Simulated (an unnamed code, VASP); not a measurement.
## GaAgS2 in VASP and in the unnamed code

INCAR

```
ALGO     = Normal         # electronic algorithm
EDIFF    = 1E-7           # SCF threshold, eV
ENCUT    = 520            # plane-wave cutoff, eV
GGA      = PE             # functional
ISIF     = 2              # what is computed and relaxed
ISMEAR   = -1             # smearing method
LASPH    = True           # aspherical terms in the spheres
LCHARG   = False          # write CHGCAR
LREAL    = False          # projectors in reciprocal space
LWAVE    = False          # write WAVECAR
NBANDS   = 46             # bands
NELM     = 60             # most SCF steps
PREC     = Accurate       # precision mode
SIGMA    = 0.05           # smearing width, eV
```

KPOINTS

```
k-points
0
Gamma
  5 5 5
```

POSCAR

```
GaAgS2
1.0
    4.0664465683     -4.0671056232      0.0000000000
    4.0664465683      4.0671056232      0.0000000000
   -4.0592258432      0.0000000000      5.1972312823
Ag Ga S
2 2 4
Direct
    0.1237760000      0.8654750000      0.5078680000
    0.8712430000      0.1174370000      0.0108140000
    0.6179450000      0.3715360000      0.5102510000
    0.3575370000      0.6228780000      0.0046390000
    0.7073970000      1.0000640000      0.2654650000
    0.5010690000      0.2885070000      0.7610360000
    1.0025200000      0.7028490000      0.7623160000
    0.2847650000      0.4987170000      0.2627060000
```

The input input.yaml:

```yaml
crystal:
  lattice:
    - [4.0664465683, -4.0671056232, 0.0]
    - [4.0664465683, 4.0671056232, 0.0]
    - [-4.0592258432, 0.0, 5.1972312823]
  atoms:
    - { symbol: Ag, position: [0.123776, 0.865475, 0.507868] }
    - { symbol: Ag, position: [0.871243, 0.117437, 0.010814] }
    - { symbol: Ga, position: [0.617945, 0.371536, 0.510251] }
    - { symbol: Ga, position: [0.357537, 0.622878, 0.004639] }
    - { symbol: S, position: [0.707397, 1.000064, 0.265465] }
    - { symbol: S, position: [0.501069, 0.288507, 0.761036] }
    - { symbol: S, position: [1.00252, 0.702849, 0.762316] }
    - { symbol: S, position: [0.284765, 0.498717, 0.262706] }
hamiltonian:
  xc: pbe
  pseudopotentials: { kind: paw }
kpoints:
  mp_grid: { grid: [5, 5, 5] }
scf:
  occupations: { method: fermi_dirac, width: 0.05 }
output:
  forces: true
  stress: true
  eigenvalues: true
```

Change from the starting cell: atoms moved at random, drawn with an rms of 0.05 Å.

Alike in both runs: task single point; functional PBE; k mesh 5 × 5 × 5; occupations fermi-dirac, width 0.05 eV; no spin polarisation.

|  | VASP | unnamed code |
| --- | --- | --- |
| version | VASP 6.6.1 | unnamed code |
| potentials or method | VASP PAW PBE potentials, release 64 (Ag, Ga_d, S) | unnamed-code PAW |
| plane-wave cutoff (eV) | 520 | 420 |
| valence electrons in the cell | 72 | 88 |

|  | VASP | unnamed code | unnamed code less VASP |
| --- | --- | --- | --- |
| gap on the k mesh at the Fermi level (eV) | 1.14 | 1.13 | -0.011 |
| least direct gap on the mesh (eV) | 1.14 | 1.13 | -0.011 |
| pressure (GPa) | 2.4 | 2.5 | +0.09 |
| largest component of the traceless stress (GPa) | 0.81 | 0.83 | +0.021 |
| rms of the force components (eV/Å) | 0.403 | 0.409 | +0.0064 |

Atom by atom the forces differ by 0.007 eV/Å (rms over components). The two sets of potentials don't hold the same shells in valence.

Caveats: odd divisions of the mesh miss points on the zone boundary, where band edges often lie, so the gap on the mesh can be too wide (unnamed code).

Run times:

|  | VASP | unnamed code |
| --- | --- | --- |
| wall time | not given | 20 s |
| run on | 1 core | 4 threads |
| processor | Intel Xeon Platinum 8488C (Sapphire Rapids) | AMD EPYC 7R43 (Zen 3) |
| launch command | `mpirun -np 1 vasp_std > vasp.out` | `dft run input.yaml --threads 4 --pin off --max-ram 10240MiB --backend cpu --events-out ev --progress --plain --runs-dir out` |

Each time is that of a single run on a shared host, so it is rough. A time includes anything else that the run computed. The unnamed code was a development build. These times show the scale of the cost.
